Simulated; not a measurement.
Runs of the program on HfOs. Symmetry: Pm-3m, No. 221, cubic system. The conventional cell has a = 3.239 Å, b = 3.239 Å, c = 3.239 Å, α = 90.00°, β = 90.00°, γ = 90.00°. Os (site symmetry m-3m) has 8 Hf at 2.81 Å as nearest neighbours. Around Hf (site symmetry m-3m) lie 8 Os at 2.81 Å.

```tsv
level	cutoff (eV)	mesh quality	gap on the mesh (eV)	pressure (GPa)
LDA	420	coarse	-	-8.1
PBE0	420	not flagged	1.43	(a)
r2SCAN	500	not flagged	0.42	(c)
HSE06	420	not flagged	(b)	1.5
r2SCAN0	500	not flagged	1.62	0.2
```

Alike in all rows: task projected density of states; potentials or basis built-in PAW; no spin polarisation; cell as given; k mesh 5 × 5 × 5; smearing fermi-dirac 0.05 eV.

Problem. Fill in the values left out.

Solution. (a) 1.9; (b) 0.79; (c) 1.7.

Caveats: some runs use coarse meshes; the PAW data sets come from PBE, with cores solved anew for the run's functional, which leaves a small shift of forces and pressure; the density of states is complete only up to the lowest level of the last band computed; odd divisions of the mesh miss points on the zone boundary, where band edges often lie, so the gap on the mesh can be too wide (some runs); spin-orbit coupling is left out, which moves the levels of the heavy elements (some runs); the thresholds are loose for stress (some runs).

A k mesh can miss the band edges, and the runs leave out spin-orbit coupling on Hf, Os.

Run times: 5 timed runs behind this (inputs of 2 atoms) needed 1.4 to 27 s of wall time each (median 21 s), on 2 threads of Arm Neoverse V1. Launch command: `dft run input.yaml --threads 2 --pin off --max-ram 5632MiB --backend cpu --events-out ev --progress --plain --runs-dir out`. The hosts were shared, so the times are rough. The program was a development build.
